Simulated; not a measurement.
## CrO$_{3}$, single point

The cell (8 atoms) is CrO$_{3}$ in the coordinates of a database entry, unrelaxed (space group Ama2). Forces or pressure are large there, so the entry is far from the computed equilibrium and may be faulty or of a sample under other conditions, or the chosen U doesn't suit it. Source: COD entry 1535017, which need not be the ambient phase.

Theory: DFT, PBE+U, PAW, plane waves, scalar-relativistic.

Input file:

```yaml
crystal:
  lattice:
    - [5.743, 0.0, 0.0]
    - [0.0, 4.2785, 2.3945]
    - [0.0, -4.2785, 2.3945]
  atoms:
    - { symbol: O, position: [0.25, 0.542, 0.858] }
    - { symbol: O, position: [0.75, 0.858, 0.542] }
    - { symbol: Cr, position: [0.25, 0.9, 0.1], spin: 4.5 }
    - { symbol: Cr, position: [0.75, 0.1, 0.9], spin: 4.5 }
    - { symbol: O, position: [0.0, 0.117, 0.117] }
    - { symbol: O, position: [0.5, 0.117, 0.117] }
    - { symbol: O, position: [0.25, 0.792, 0.342] }
    - { symbol: O, position: [0.75, 0.342, 0.792] }
magnetization:
  spin_polarized: true
hamiltonian:
  xc: pbe
  pseudopotentials: { kind: paw }
  hubbard: { sites: [{ species: Cr, l: d, u_eff: 3.7 }] }
basis:
  ecutwfc: 420
kpoints:
  mp_grid: { grid: [4, 5, 5] }
scf:
  occupations: { method: fermi_dirac, width: 0.05 }
  lower_state_search: "off"
output:
  forces: true
  stress: true
```

Launched as:
```sh
dft run input.yaml --threads 2 --pin off --max-ram 5120MiB --backend cpu --events-out ev --progress --plain --runs-dir out
```

Program output, abridged:

```
O: projections on atomic orbitals take those of the free atom [He] 2s2 2p4, of charge +0.00 (hamiltonian.pseudopotentials.projection_atoms); the dataset's partial waves leave at most 1.9e-8 of an orbital's norm unspanned inside its sphere
Cr: projections on atomic orbitals take those of the free atom [Ne] 3s2 3p6 3d5 4s1, of charge +0.00 (hamiltonian.pseudopotentials.projection_atoms); the dataset's partial waves leave at most 7.0e-7 of an orbital's norm unspanned inside its sphere
Pseudopotentials: kind: paw
Pseudopotential: O, paw, valence charge 6, recommended cutoff 420 eV (normal), O.paw
Pseudopotential: Cr, paw, valence charge 14, recommended cutoff 420 eV (normal), Cr.paw
Functional definition: PBE
Crystal: 8 atoms, lattice volume = 117.673 Å³
Basis set: ecut = 420 eV, 2285 PW (Γ), exchange–correlation on 80×72×72 points (8 copies of the dense FFT grid, shifted against one another)
Bands: 45, of which v1, the nominal top of the filled ones, is band 32 counted from 1 (31 counted from 0)
Symmetry: 4 space group operations
Space group: Ama2 (ITA 40), of the structure as read, at distance tolerance 4.9e-5 Å
Magnetic group: BNS 40.203 (UNI 301), of the structure as read, at distance tolerance 4.9e-5 Å
k-points: 27 of 100 (time reversal used)
Non-local potential: O, projectors of the file, l = 0: 2, l = 1: 2, l = 2: 1
Non-local potential: Cr, projectors of the file, l = 0: 3, l = 1: 2, l = 2: 3, l = 3: 1
Initial density: superposition of atomic densities (chi_scale 0.1, normalization cell, long waves kept (reshape's long-wave potential 0.05 eV rms))
Starting moments: Σ|m| = 9 μB on 2 of 8 sites
Initial wavefunctions: pseudopotential atomic-orbital guess
Functional: x = pbe(κ = 0.804, μ = 0.2195149727645171), c = pbe(β = 0.06672455060314922)
SCF iter   1: F=—  HF=-10139.516093 eV  |F-HF|=—  |Δ(HF+E_count)|=         —  Δρ=1.11e-1 (↑1.03e-1 ↓1.11e-1)  dr2=6.20e0  dr2_m=1.08e1  M=0.047 μB ∫|m|=6.926 μB  β_m=0.30  ethr=3.10e-3  ⟨swp⟩=6.4  Hψ=9042  notcnv=0  defer=1
preconditioner: auto → Resta (q_TF=auto, 2.465 Å⁻¹)  ε∞=4.6  [insulator: Δε(μ)=0.273 eV  Ē_g=12.442 eV  σ=0.050 eV  W_gap=0.84  n_scr=22 (ndim 8)  ℏωp=23.7 eV  f_vac=0.080  D(μ)=0.92/eV (n_scr^D=2)  ε∞_Penn≈4.6]
spin=Collinear: Resta preconditioning applied to the charge; magnetization (m = ρ↑ − ρ↓) channel mixes plain (no charge-response kernel on spin).
SCF iter   2: F=—  HF=-10140.603121 eV  |F-HF|=—  |Δ(HF+E_count)|=    1.09e0  Δρ=9.89e-2 (↑9.00e-2 ↓9.89e-2)  dr2=1.56e0  dr2_m=9.19e0  M=0.001 μB ∫|m|=6.914 μB  β_m=0.30  ethr=3.10e-3  ⟨swp⟩=2.4  Hψ=4476  notcnv=0  defer=178
Mixer restart at iter 2: flushing history
spin-set hold released at iteration 2 (the charge has settled, or the pull on large starting moments outlasts its swing): the magnetisation degrees of freedom join the quasi-Newton model from the next iteration; the mixer history was flushed
SCF iter   3: F=—  HF=-10142.575908 eV  |F-HF|=—  |Δ(HF+E_count)|=    1.97e0  Δρ=7.27e-2 (↑7.27e-2 ↓7.19e-2)  dr2=7.97e-1  dr2_m=5.38e0  M=0.000 μB ∫|m|=6.212 μB  β_m=0.65  ethr=2.43e-3  ⟨swp⟩=2.0  Hψ=2732  notcnv=0  defer=178
SCF iter   4: F=—  HF=-10146.296296 eV  |F-HF|=—  |Δ(HF+E_count)|=    3.72e0  Δρ=4.69e-2 (↑2.52e-2 ↓4.69e-2)  dr2=5.97e0  dr2_m=2.41e-1  M=0.000 μB ∫|m|=3.769 μB  β_m=0.55  ethr=1.25e-3  ⟨swp⟩=3.1  Hψ=5238  notcnv=0  defer=174
SCF iter   5: F=—  HF=-10145.894337 eV  |F-HF|=—  |Δ(HF+E_count)|=   4.02e-1  Δρ=3.54e-2 (↑3.54e-2 ↓9.41e-3)  dr2=1.18e0  dr2_m=4.76e-1  M=0.000 μB ∫|m|=3.088 μB  β_m=0.71  ethr=1.25e-3  ⟨swp⟩=3.0  Hψ=5118  notcnv=0  defer=162
SCF iter   6: F=—  HF=-10146.197848 eV  |F-HF|=—  |Δ(HF+E_count)|=   3.04e-1  Δρ=1.73e-2 (↑1.73e-2 ↓1.64e-2)  dr2=7.58e-1  dr2_m=1.28e-1  M=0.000 μB ∫|m|=2.029 μB  β_m=0.62  ethr=1.25e-3  ⟨swp⟩=2.1  Hψ=3659  notcnv=0  defer=161
SCF iter   7: F=—  HF=-10146.185012 eV  |F-HF|=—  |Δ(HF+E_count)|=   1.28e-2  Δρ=7.42e-3 (↑7.42e-3 ↓6.80e-3)  dr2=5.49e-2  dr2_m=4.11e-2  M=0.000 μB ∫|m|=1.262 μB  β_m=0.62  ethr=1.18e-3  ⟨swp⟩=2.1  Hψ=3476  notcnv=0  defer=158
SCF iter   8: F=—  HF=-10146.230158 eV  |F-HF|=—  |Δ(HF+E_count)|=   4.51e-2  Δρ=5.30e-3 (↑2.63e-3 ↓5.30e-3)  dr2=5.19e-2  dr2_m=7.44e-3  M=0.000 μB ∫|m|=0.576 μB  β_m=0.61  ethr=8.58e-5  ⟨swp⟩=2.1  Hψ=4327  notcnv=0  defer=159
SCF iter   9: F=—  HF=-10146.234942 eV  |F-HF|=—  |Δ(HF+E_count)|=   4.78e-3  Δρ=2.59e-3 (↑1.96e-3 ↓2.59e-3)  dr2=1.14e-2  dr2_m=3.01e-3  M=0.000 μB ∫|m|=0.302 μB  β_m=0.79  ethr=8.11e-5  ⟨swp⟩=2.6  Hψ=3902  notcnv=0  defer=159
SCF iter  10: F=—  HF=-10146.243127 eV  |F-HF|=—  |Δ(HF+E_count)|=   8.19e-3  Δρ=1.54e-3 (↑1.18e-3 ↓1.54e-3)  dr2=7.07e-3  dr2_m=5.15e-4  M=0.000 μB ∫|m|=0.076 μB  β_m=0.84  ethr=1.79e-5  ⟨swp⟩=2.3  Hψ=4451  notcnv=0  defer=146
SCF iter  11: F=—  HF=-10146.243870 eV  |F-HF|=—  |Δ(HF+E_count)|=   7.43e-4  Δρ=1.09e-3 (↑1.09e-3 ↓8.57e-4)  dr2=4.21e-3  dr2_m=1.36e-4  M=0.000 μB ∫|m|=0.060 μB  β_m=0.92  ethr=1.10e-5  ⟨swp⟩=1.0  Hψ=2284  notcnv=0  defer=146
SCF iter  12: F=—  HF=-10146.243834 eV  |F-HF|=—  |Δ(HF+E_count)|=   3.68e-5  Δρ=2.52e-4 (↑1.96e-4 ↓2.52e-4)  dr2=1.41e-5  dr2_m=5.13e-5  M=0.000 μB ∫|m|=0.044 μB  β_m=0.96  ethr=6.57e-6  ⟨swp⟩=1.0  Hψ=2284  notcnv=0  defer=146
SCF iter  13: F=—  HF=-10146.243936 eV  |F-HF|=—  |Δ(HF+E_count)|=   1.02e-4  Δρ=5.35e-5 (↑3.96e-5 ↓5.35e-5)  dr2=2.97e-6  dr2_m=1.79e-6  M=0.000 μB ∫|m|=0.007 μB  β_m=0.98  ethr=2.20e-8  ⟨swp⟩=2.0  Hψ=4013  notcnv=0  defer=146
SCF iter  14: F=—  HF=-10146.243940 eV  |F-HF|=—  |Δ(HF+E_count)|=   4.43e-6  Δρ=1.01e-5 (↑1.01e-5 ↓6.57e-6)  dr2=1.05e-7  dr2_m=5.02e-8  M=0.000 μB ∫|m|=0.001 μB  β_m=0.99  ethr=4.64e-9  ⟨swp⟩=2.0  Hψ=3752  notcnv=0  defer=146
iter 15 did not close the SCF: its close was put off for a magnetic moment that had not settled (scf_convergence_deferred on its scf_iter line)
SCF iter  15: F=-10146.243940 eV  HF=-10146.243940 eV  |F-HF|=6.24e-9  |Δ(HF+E_count)|=   2.01e-7  Δρ=3.18e-6 (↑2.83e-6 ↓3.18e-6)  dr2=1.70e-8  dr2_m=5.30e-9  M=-0.000 μB ∫|m|=0.000 μB  β_m=0.99  ethr=1.56e-10  ⟨swp⟩=3.0  Hψ=6102  notcnv=0
iter 16 did not close the SCF: its close was put off for a magnetic moment that had not settled (scf_convergence_deferred on its scf_iter line)
SCF iter  16: F=-10146.243940 eV  HF=-10146.243940 eV  |F-HF|=2.28e-8  |Δ(HF+E_count)|=   1.39e-8  Δρ=3.12e-6 (↑3.12e-6 ↓1.69e-6)  dr2=2.49e-8  dr2_m=1.00e-9  M=-0.000 μB ∫|m|=0.000 μB  β_m=0.86  ethr=2.66e-11  ⟨swp⟩=1.2  Hψ=6558  notcnv=0
iter 17 did not close the SCF: its close was put off for a magnetic moment that had not settled (scf_convergence_deferred on its scf_iter line)
SCF iter  17: F=-10146.243940 eV  HF=-10146.243940 eV  |F-HF|=4.77e-9  |Δ(HF+E_count)|=   1.85e-9  Δρ=1.67e-6 (↑6.81e-7 ↓1.67e-6)  dr2=5.42e-9  dr2_m=4.58e-10  M=-0.000 μB ∫|m|=0.000 μB  β_m=0.79  ethr=2.66e-11  ⟨swp⟩=1.4  Hψ=5980  notcnv=0
iter 18 did not close the SCF: its close was put off for a magnetic moment that had not settled (scf_convergence_deferred on its scf_iter line)
SCF iter  18: F=-10146.243940 eV  HF=-10146.243940 eV  |F-HF|=1.84e-10  |Δ(HF+E_count)|=  2.71e-10  Δρ=5.43e-7 (↑3.41e-7 ↓5.43e-7)  dr2=3.23e-10  dr2_m=1.47e-10  M=-0.000 μB ∫|m|=0.000 μB  β_m=0.89  ethr=8.47e-12  ⟨swp⟩=1.0  Hψ=5506  notcnv=0
SCF iter  19: F=-10146.243940 eV  HF=-10146.243940 eV  |F-HF|=2.78e-10  |Δ(HF+E_count)|=  1.89e-10  Δρ=3.22e-7 (↑2.32e-7 ↓3.22e-7)  dr2=3.23e-10  dr2_m=1.92e-11  M=0.000 μB ∫|m|=0.000 μB  ethr=1.00e-12  ⟨swp⟩=1.0  Hψ=6131  notcnv=0
WARN: the starting moments were not kept: the SCF closed with an absolute magnetisation of 1.2e-5 μB, where they sum to 9 μB in size (2 sites). That is at most 0.1 of that sum. Measured as dr2_m measures the in/out step, that magnetisation stands 3.5e-11 eV from none, at or under the dr2_threshold of 1.0e-7 eV: it is no larger than a step whose dr2_m would equal this threshold. The system may hold no moment; this SCF shows only that its start led to no more than that. [...]
SCF 1 converged in 19 iterations: F = -10146.243940 eV  dr2 = 3.23e-10
  greatest PAW one-centre occupation: 1.000 electrons in one spin orbital (limit 2), on the Cr atom at site 3 (counted from 0), in its partial waves of l = 0
SCF converged after 19 iterations
Magnetization: 0.0000 μB (32.0000 up, 32.0000 down)
Absolute magnetization: 0.0000 μB (∫|ρ↑−ρ↓|, with the PAW one-centre terms)
Spin contamination: 0.0000 ħ² per cell (⟨S²⟩ above its minimum at these occupations)
Per-site moments (μB) at R_I (Å): [(-1.7984e-6, 0.6270), (-1.7984e-6, 0.6270), (1.9693e-7, 0.6270), (1.9693e-7, 0.6270), (-6.8275e-8, 0.7271), (-6.8275e-8, 0.7271), (1.6152e-6, 0.6317), (1.6152e-6, 0.6317)]
Free energy (F): -10146.243940 eV
Harris-Foulkes:  -10146.243940 eV  (|F-HF|=2.78e-10)
Internal energy: -10146.243940 eV  (E = F + TS)
E sigma→0 (E₀):  -10146.243940 eV
Entropy (-TS):   -0.000000 eV (-0.000 meV/atom)
Fermi energy:    3.531133 eV
--- Per-component energies (eV) ---
  E_band       = -976.040952
  E_kinetic    = 1726.942702
  E_local      = -7829.388205  (includes V_loc(G=0)·N_el)
  E_nonlocal   = 443.952966
  E_hartree    = 3139.297046
  E_xc         = -715.756488
  E_vxc        = -912.229896  (∫ρ·V_xc dr)
  E_hubbard    = 9.062373  (on-site DFT+U / exact-exchange correction)
  E_vhub       = 2.019242  (the Hubbard potential's part of the band-sum identity)
  E_paw        = -3333.369369  (= ΣΔE_a)
  E_vpaw       = -685.947308  (= ΣTr[D̂ρ^β])
  E_aug_tail   = 0.014859  (compensation charges beyond the density's cutoff)
  E_ewald      = -3586.999824
  E_smearing   = -0.000000  (= −TS)
  E_closure    = -0.000000  (closes the sum)
  Σ components = -10146.243940   (vs F -10146.243940, Δ=0.00e0)
--- Forces (eV/Å), atoms counted from 1 ---
  atom   1  O     -0.00000000     3.08251422    -6.11197787
  atom   2  O     -0.00000000    -3.08251422    -6.11197787
  atom   3  Cr     0.00000000     0.35020573     0.73145657
  atom   4  Cr     0.00000000    -0.35020573     0.73145657
  atom   5  O     -0.00000000     0.00000000    -0.21654127
  atom   6  O     -0.00000000    -0.00000000    -0.21654127
  atom   7  O      0.00000000    -3.30311804     5.59706165
  atom   8  O      0.00000000     3.30311804     5.59706165
  max |Σ_I F_I| component: 1.85e-6 eV/Å
--- Stress (GPa, compression-positive) ---
        3.122948      -0.000000       0.000000
       -0.000000       9.927542      -0.000000
        0.000000      -0.000000      29.302069
  P = ⅓ Tr σ = 14.1175 GPa (141.175 kbar)
```

The program warns that the starting moments weren't kept.

The run took 29 s on 2 threads of Arm Neoverse V2, with other jobs on the host, peak memory 0.52 GiB.
